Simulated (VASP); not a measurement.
# AgRhO2 (R-3m) in VASP: reference runs

Aim: a first look at AgRhO2 with PBE, on the cell as given.

Everything below comes from runs of VASP 6.6.1. Logs are shortened: lines on timing, memory, paths and dates and some standing lists are left out, and cuts for length are marked.

### Step 1. The crystal as given

The structure is trigonal, space group R-3m (No. 166). Conventional cell: a = 3.118 Å, b = 3.118 Å, c = 18.999 Å, α = 90.00°, β = 90.00°, γ = 120.00°. Ag (site symmetry -3m) has 2 O at 2.15 Å as nearest neighbours. Around Rh (site symmetry -3m) lie 6 O at 2.07 Å. O (site symmetry 3m) has 3 Rh at 2.07 Å and 1 Ag at 2.15 Å as nearest neighbours.

The cell comes from a database or a generator and needn't be the stable form of this composition.

### Step 2. Single point, PBE

File INCAR:

```
SYSTEM = AgRhO2
PREC = Accurate
ENCUT = 520
EDIFF = 1E-7
ISMEAR = -1
SIGMA = 0.05
LREAL = .FALSE.
LASPH = .TRUE.
NELM = 100
ALGO = Normal
ISIF = 2
LWAVE = .FALSE.
LCHARG = .FALSE.
GGA = PE
NBANDS = 27
```

File KPOINTS:

```
Automatic mesh
0
G
  10 10 10
  0 0 0
```

File POSCAR:

```
AgRhO2
1.0
    1.5592178274      0.9002148324      6.3331222100
   -1.5592178274      0.9002148324      6.3331222100
    0.0000000000     -1.8004296647      6.3331222100
Ag Rh O
1 1 2
Direct
    0.0000000000      0.0000000000      0.0000000000
    0.5000000000      0.5000000000      0.5000000000
    0.1130250000      0.1130250000      0.1130250000
    0.8869750000      0.8869750000      0.8869750000
```

Potentials or basis: VASP PAW PBE potentials, release 64 (Ag, Rh_pv, O).

Run with:

```sh
$ cat potpaw_PBE.64/Ag/POTCAR potpaw_PBE.64/Rh_pv/POTCAR potpaw_PBE.64/O/POTCAR > POTCAR
$ mpirun -np 1 vasp_std > vasp.out
```

OUTCAR:

```text
SYSTEM = AgRhO2
   PREC = Accurate
   ENCUT = 520
   EDIFF = 1E-7
   ISMEAR = -1
   LREAL = .FALSE.
   LASPH = .TRUE.
   NELM = 100
   ISIF = 2
   GGA = PE

 ion  position               nearest neighbor table
   1  0.000  0.000  0.000-   3 2.15   4 2.15
   2  0.500  0.500  0.500-   3 2.07   4 2.07   3 2.07   3 2.07   4 2.07   4 2.07
   3  0.113  0.113  0.113-   2 2.07   2 2.07   2 2.07   1 2.15
   4  0.887  0.887  0.887-   2 2.07   2 2.07   2 2.07   1 2.15

  LATTYP: Found a trigonal (rhomboedric) cell.
 ALAT       =     6.5840704663
 COS(alpha) =     0.8878357031

  Lattice vectors:

 A1 = (   1.5592178274,   0.9002148324,   6.3331222100)
 A2 = (  -1.5592178274,   0.9002148324,   6.3331222100)
 A3 = (   0.0000000000,  -1.8004296647,   6.3331222100)

Analysis of symmetry for initial positions (statically):
=====================================================================
 Subroutine PRICEL returns:
 Original cell was already a primitive cell.

 Routine SETGRP: Setting up the symmetry group for a
 trigonal (rhombohedral) supercell.

 Subroutine GETGRP returns: Found 12 space group operations
 (whereof 12 operations were pure point group operations)
 out of a pool of 12 trial point group operations.

The static configuration has the point symmetry D_3d.

Analysis of symmetry for dynamics (positions and initial velocities):
=====================================================================
 Subroutine PRICEL returns:
 Original cell was already a primitive cell.

 Routine SETGRP: Setting up the symmetry group for a
 trigonal (rhombohedral) supercell.

 Subroutine GETGRP returns: Found 12 space group operations
 (whereof 12 operations were pure point group operations)
 out of a pool of 12 trial point group operations.

The dynamic configuration has the point symmetry D_3d.

 Subroutine INISYM returns: Found 12 space group operations
 (whereof 12 operations are pure point group operations),
 and found     1 'primitive' translations

----------------------------------------------------------------------------------------

                                     Primitive cell

  volume of cell :      53.3362

  direct lattice vectors                    reciprocal lattice vectors
     1.559217827  0.900214832  6.333122210     0.320673604  0.185140992  0.052633333
    -1.559217827  0.900214832  6.333122210    -0.320673604  0.185140992  0.052633333
     0.000000000 -1.800429665  6.333122210     0.000000000 -0.370281983  0.052633333

  length of vectors
     6.584070466  6.584070466  6.584070466     0.374004030  0.374004030  0.374004030

  position of ions in fractional coordinates (direct lattice)
     0.000000000  0.000000000  0.000000000
     0.500000000  0.500000000  0.500000000
     0.113025000  0.113025000  0.113025000
     0.886975000  0.886975000  0.886975000

  ion indices of the primitive-cell ions
   primitive index   ion index
                 1           1
                 2           2
                 3           3
                 4           4

----------------------------------------------------------------------------------------

 KPOINTS: Automatic mesh

Automatic generation of k-mesh.
 Grid dimensions read from file:
 generate k-points for:   10   10   10

 Generating k-lattice:

  Cartesian coordinates                     Fractional coordinates (reciprocal lattice)
     0.032067360  0.018514099  0.005263333     0.100000000  0.000000000  0.000000000
    -0.032067360  0.018514099  0.005263333     0.000000000  0.100000000  0.000000000
     0.000000000 -0.037028198  0.005263333     0.000000000  0.000000000  0.100000000

  Length of vectors
     0.037400403  0.037400403  0.037400403

  Shift w.r.t. Gamma in fractional coordinates (k-lattice)
     0.000000000  0.000000000  0.000000000

 Subroutine IBZKPT returns following result:
 ===========================================

 Found    116 irreducible k-points:

 Following reciprocal coordinates:
            Coordinates               Weight
  0.000000  0.000000  0.000000      1.000000
  0.100000 -0.000000 -0.000000      6.000000
  0.200000 -0.000000 -0.000000      6.000000
  0.300000  0.000000 -0.000000      6.000000
  0.400000 -0.000000  0.000000      6.000000
  0.500000  0.000000  0.000000      3.000000
[... 16 lines left out ...]
  0.300000  0.300000  0.000000      6.000000
  0.400000  0.300000  0.000000     12.000000
 [... further k-points ...]
   k-points           NKPTS =    116   k-points in BZ     NKDIM =    116   number of bands    NBANDS=     27
   number of dos      NEDOS =    301   number of ions     NIONS =      4
   total plane-waves  NPLWV = 125000
   dimension x,y,z NGX =    50 NGY =   50 NGZ =   50
   dimension x,y,z NGXF=   100 NGYF=  100 NGZF=  100
   ions per type =               1   1   2
   NGX,Y,Z   is equivalent  to a cutoff of  12.62, 12.62, 12.62 a.u.
   NGXF,Y,Z  is equivalent  to a cutoff of  25.25, 25.25, 25.25 a.u.
 SYSTEM =  AgRhO2
   PREC   = accura    normal or accurate (medium, high low for compatibility)
   ISTART =      0    job   : 0-new  1-cont  2-samecut
   ICHARG =      2    charge: 1-file 2-atom 10-const
   ISPIN  =      1    spin polarized calculation?
   LNONCOLLINEAR =      F non collinear calculations
   LSORBIT =      F    spin-orbit coupling
   LASPH  =      T    aspherical Exc in radial PAW
   ENCUT  =  520.0 eV  38.22 Ry    6.18 a.u.  12.24 12.24 12.24*2*pi/ulx,y,z
   NELM   =    100;   NELMIN=  2; NELMDL= -5     # of ELM steps
   EDIFF  = 0.1E-06   stopping-criterion for ELM
   LREAL  =      F    real-space projection
   EDIFFG = 0.1E-05   stopping-criterion for IOM
   NSW    =      0    number of steps for IOM
   IBRION =     -1    ionic relax: 0-MD 1-quasi-New 2-CG
   NFREE  =      0    steps in history (QN), initial steepest desc. (CG)
   ISIF   =      2    stress and relaxation
   ISYM   =      2    0-nonsym 1-usesym 2-fastsym
   POTIM  = 0.5000    time-step for ionic-motion
   TEBEG  =    0.0;   TEEND  =   0.0 temperature during run
   PSTRESS=    0.0 pullay stress
   NELECT =      38.0000    total number of electrons
   NUPDOWN=      -1.0000    fix difference up-down
   EMIN   =  10.00;   EMAX   =-10.00  energy-range for DOS
   EFERMI =   0.00;   METHOD = LEGACY
   ISMEAR =    -1;   SIGMA  =   0.05  broadening in eV -4-tet -1-fermi 0-gaus
   EFERMI_NEDOS =   21; number of points for ismear=-14 and -15
   IALGO  =     38    algorithm
   IMIX   =      4    mixing-type and parameters
     AMIX     =   0.40;   BMIX     =  1.00
     AMIX_MAG =   1.60;   BMIX_MAG =  1.00
  volume/ion in A,a.u.               =      13.33        89.98
  Fermi-wavevector in a.u.,A,eV,Ry     =   1.462161  2.763085 29.088116  2.137916
  Thomas-Fermi vector in A             =   2.578408
   LORBIT       =      0    0 simple, 1 ext, 2 COOP (PROOUT), +10 PAW based schemes
   GGA     = PE    functional components
   LHFCALC =     F    Hartree Fock is set to
   AEXX    =    0.0000 exact exchange contribution
   IVDW    =     0    specifies the selected vdW correction
   LEPSILON=     F    determine dielectric tensor
   LRPA    =     F    only Hartree local field effects (RPA)
 non-spin polarized calculation
  energy-cutoff  :      520.00
  volume of cell :       53.34
 maximum number of plane-waves:      1456
 NGX is ok and might be reduce to    50
   NGX = 25   NGY = 25   NGZ = 25

 number of electron      38.0000002 magnetization

 Free energy of the ion-electron system (eV)
  ---------------------------------------------------
  ext. energy  EPLUGINS =         0.00000000
  ---------------------------------------------------
  free energy    TOTEN  =       -22.15343950 eV

  energy without entropy =      -22.15308301  energy(sigma->0) =      -22.15326125

 E-fermi :   6.3026     XC(G=0): -11.4363

 val. band max:        6.0339427636   @ k =  -0.2000   0.5000   0.2000
 cond. band min:       6.4679366518   @ k =   0.4000   0.4000   0.1000
 fundamental gap:      0.4339938882
 Fermi energy:         6.3025614874

 k-point     1 :       0.0000    0.0000    0.0000
  band No.  band energies     occupation
      1     -40.3966      2.00000
      2     -40.3966      2.00000
      3     -40.2958      2.00000
      4     -13.5102      2.00000
      5     -12.1975      2.00000
      6      -1.4552      2.00000
[... 19 lines left out ...]
     26      21.8164      0.00000
     27      22.5993      0.00000

 k-point     2 :       0.1000   -0.0000   -0.0000
  band No.  band energies     occupation
      1     -40.4105      2.00000
      2     -40.3998      2.00000
      3     -40.2935      2.00000
      4     -13.4250      2.00000
      5     -12.2317      2.00000
      6      -1.3335      2.00000
[... 19 lines left out ...]
     26      20.8428      0.00000
     27      21.6147      0.00000

 k-point     3 :       0.2000   -0.0000   -0.0000
  band No.  band energies     occupation
      1     -40.4468      2.00000
      2     -40.4081      2.00000
      3     -40.2875      2.00000
      4     -13.1981      2.00000
      5     -12.3189      2.00000
      6      -1.0096      2.00000
[... 19 lines left out ...]
     26      18.5419      0.00000
     27      19.9919      0.00000

 k-point     4 :       0.3000    0.0000   -0.0000
  band No.  band energies     occupation
      1     -40.4913      2.00000
      2     -40.4183      2.00000
      3     -40.2800      2.00000
      4     -12.9149      2.00000
      5     -12.4163      2.00000
      6      -0.6451      2.00000
[... 19 lines left out ...]
     26      18.5420      0.00000
     27      19.7558      0.00000
[... 516 lines left out ...]
      4     -12.7905      2.00000
      5     -12.4480      2.00000
      6      -0.5246      2.00000
[... 19 lines left out ...]
     26      16.5455      0.00000
     27      18.3261      0.00000

 k-point    23 :       0.3000    0.3000    0.0000
  band No.  band energies     occupation
      1     -40.4913      2.00000
      2     -40.4183      2.00000
      3     -40.2800      2.00000
      4     -12.9228      2.00000
      5     -12.4076      2.00000
      6      -0.9506      2.00000
[... 19 lines left out ...]
     26      18.5509      0.00000
     27      19.6878      0.00000

 k-point    24 :       0.4000    0.3000    0.0000
  band No.  band energies     occupation
      1     -40.5099      2.00000
      2     -40.4302      2.00000
      3     -40.2758      2.00000
      4     -12.7863      2.00000
      5     -12.4322      2.00000
      6      -0.8884      2.00000
[... 19 lines left out ...]
     26      17.6128      0.00000
     27      18.0662      0.00000

 [... further k-points ...]

------------------------ aborting loop because EDIFF is reached ----------------------------------------

  FORCE on cell =-STRESS in cart. coord.  units (eV):
  Direction    XX          YY          ZZ          XY          YZ          ZX
  --------------------------------------------------------------------------------------
  -------------------------------------------------------------------------------------
  Total       -0.7836569     -0.7836569     -1.0336198      0.0000000     -0.0000000      0.0000000
  in kB      -23.5404351    -23.5404351    -31.0491217      0.0000000     -0.0000000      0.0000000
  external PRESSURE =     -26.0433306 kB  Pullay stress =       0.0000000 kB

 VOLUME and BASIS-vectors are now :
 -----------------------------------------------------------------------------
  energy-cutoff  :      520.00
  volume of cell :       53.34
      direct lattice vectors                 reciprocal lattice vectors
     1.559217827  0.900214832  6.333122210     0.320673604  0.185140992  0.052633333
    -1.559217827  0.900214832  6.333122210    -0.320673604  0.185140992  0.052633333
     0.000000000 -1.800429665  6.333122210     0.000000000 -0.370281983  0.052633333

 POSITION                                       TOTAL-FORCE (eV/Angst)
 -----------------------------------------------------------------------------------
      0.00000      0.00000      0.00000         0.000000     -0.000000     -0.000000
      0.00000      0.00000      9.49968        -0.000000      0.000000     -0.000000
      0.00000      0.00000      2.14740         0.000000      0.000000      0.140771
      0.00000      0.00000     16.85196         0.000000     -0.000000     -0.140771
 -----------------------------------------------------------------------------------
    total drift:                               -0.000000     -0.000000      0.000000

  FREE ENERGIE OF THE ION-ELECTRON SYSTEM (eV)
  ---------------------------------------------------
  free  energy   TOTEN  =       -22.1534394998 eV

  energy  without entropy=      -22.1530830066  energy(sigma->0) =      -22.15326125
```

It took 6.1 min on 1 thread of AMD EPYC 9R45 (Zen 5), shared host; peak memory 0.41 GiB.

What came out:

```yaml
Free_energy: -22.1534 eV
Pressure: -2.6 GPa
Largest_force: 0.141 eV/Å
Band_gap_on_the_k_mesh: 0.43 eV, indirect (least direct gap 0.61 eV)
```

Forces on the atoms (eV/Å):
```
Ag   0.000  0.000  0.000
Rh   0.000  0.000  0.000
O    0.000  0.000  0.141
O    0.000  0.000 -0.141
```

Stress tensor (GPa, compression positive):
```
-2.35  0.00  0.00
 0.00 -2.35  0.00
 0.00  0.00 -3.10
```

A k mesh can miss the band edges.
